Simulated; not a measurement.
**Calculated 81Br nuclear quadrupole resonance for BBr3**

Cell: an entry of the Crystallography Open Database (COD), taken as it stands.

Space group P6_3/m (No. 176); a = 6.4304, c = 6.8466 Å, γ = 120.00°.

| site | Wyckoff | site symmetry | x | y | z |
| --- | --- | --- | --- | --- | --- |
| B | 2c | -6.. | 0.3333 | 0.6667 | 0.2500 |
| Br | 6h | m.. | 0.0471 | 0.3631 | 0.2500 |

One atom of each set is listed.

All values are calculated (DFT, r2SCAN, plane waves and PAW, scalar-relativistic, 500 eV cutoff, Γ-centred 6×6×5 k-points, Fermi–Dirac smearing 0.01 eV), not measured.

81Br: I = 3/2, Q = 257.9 mb (year-2017 value). Static lattice, zero field.

(1) Predict the zero-field 81Br lines of each site.

(2) And for ⁷⁹Br (I = 3/2, Q = 308.7 mb) on Br?

Answers

(1) For I = 3/2 there is one line, ν = (|C_Q|/2)(1 + η²/3)^½.

```json
{"site": "Br", "atoms": "6", "V_zz (10²¹ V/m²)": "46.5", "C_Q (MHz)": "290", "η": "0.50", "line frequencies (MHz)": "151.2"}
```

(2) C_Q scales with Q to 347 MHz, with lines at 180.9 MHz.

At Br V_zz points along its bond to B (within 1°).

The run behind this (8 atoms in its input) needed 27 s (wall time) on one thread of Arm Neoverse V2, with a peak memory of 0.99 GiB. Command: `dft run input.yaml --threads 1 --pin off --max-ram 3072MiB --backend cpu --events-out ev --progress --plain --runs-dir out`. The host was shared with other jobs. The program was a development build.
